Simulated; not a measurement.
TiSi2: the effect of functional

TiSi2:

```xyz
6
Lattice="1.7651 -6.7593 0.0000 1.7651 6.7593 0.0000 0.0000 0.0000 3.5652" Properties=species:S:1:pos:R:3 pbc="T T T"
Ti    1.7651    5.3653    0.8913
Ti    1.7651   -5.3653    2.6739
Si    1.7651   -3.3839    0.8913
Si    1.7651    3.3839    2.6739
Si    1.7651    0.7875    0.8913
Si    1.7651   -0.7875    2.6739
```

The cell comes from a database or a generator and needn't be the stable form of this composition.

Alike in all runs:

| Property | Result |
| --- | --- |
| Program | unnamed code |
| Task | band structure |
| Potentials or basis | all-electron LAPW, scalar-relativistic |
| Cutoff | 212 eV |
| Basis error allowed | 0.002 eV/atom |
| k mesh | 8 × 8 × 8 |
| Occupations | fermi-dirac, width 0.05 eV |
| Spin | no spin polarisation |

One run gave: pressure -0.2 GPa; largest force 0.02 eV/Å. Which functional did it use?
A. PBEsol
B. LDA
C. PBE
D. r2SCAN

D.

```tsv
functional	pressure (GPa)	largest force (eV/Å)
PBEsol	-2.2	0.20
LDA	-5.4	0.11
r2SCAN	-0.2	0.02
PBE	1.8	0.19
```

Not every run made on this cell is shown here.

Wall time of the runs with 6 atoms in the input: PBE band structure, 28 s; PBEsol band structure, 29 s; r2SCAN band structure, 32 s; LDA band structure, 33 s. They ran on 4 threads of Arm Neoverse V1. The times give a sense of scale, and aren't a controlled comparison. The hosts were shared, and the program was a development build.
